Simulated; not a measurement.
BaO: frozen-core PAW against all-electron methods

```xyz
2
Lattice="0.0000 2.7500 2.8325 2.7500 0.0000 2.8325 2.7500 2.7500 0.0000" Properties=species:S:1:pos:R:3 pbc="T T T"
Ba    0.0000    0.0000    0.0000
O     2.7500    2.7500    2.8325
```

Atom numbers follow the list: Ba1, O2.

The cell is COD entry 5910030, as deposited and not checked against the literature; nothing was relaxed. It differs from other determinations. The listed cell was then made from it by scaling, straining or moving an atom.

No spin–orbit coupling, which matters for the heavy atoms here.

All numbers are computed: DFT, PBE, PAW with the program's default frozen-core files, scalar-relativistic; DFT, PBE, all-electron PAW with datasets made for the crystal, scalar-relativistic; DFT, PBE, all-electron LAPW, scalar-relativistic.

For PAW: a Γ-centred 8×8×8 k mesh, Fermi–Dirac smearing of 0.02 eV, cutoff 420 eV, no spin polarisation. The crystal-made all-electron datasets (AE datasets) take a cutoff of 300 eV at this cell. LAPW targets a basis error of 0.5 meV/atom. The runs share mesh, smearing and spin set-up. Plane-wave (PAW) pressures include the program's estimate of the Pulay term.

Stress and pressure are positive in compression.

Spin–orbit coupling is left out, which moves gradients at and beside heavy atoms by some per cent and at worst by a factor of two.

| quantity | PAW | AE datasets | LAPW |
| --- | --- | --- | --- |
| pressure (GPa) | 0.85 | 0.86 | 0.86 |
| stress xx (GPa) | 1.56 | 1.57 | 1.57 |
| stress zz (GPa) | -0.56 | -0.55 | -0.55 |
| band gap (eV) | 1.984 | 1.984 | 1.984 |
| field gradient Vzz at Ba1 (10²¹ V/m²) | 4.21 | 4.22 | – |
| field gradient Vzz at O2 (10²¹ V/m²) | 1.04 | 1.03 | – |

Cost: 3 timed runs behind this (inputs of 2 atoms) took 4.3 to 18 s of wall time each, on one thread of Arm Neoverse V1. Launch command: `dft run input.yaml --threads 1 --pin off --max-ram 3072MiB --backend cpu --events-out ev --progress --plain --runs-dir out`. The hosts were shared with other jobs. The program was a development build.
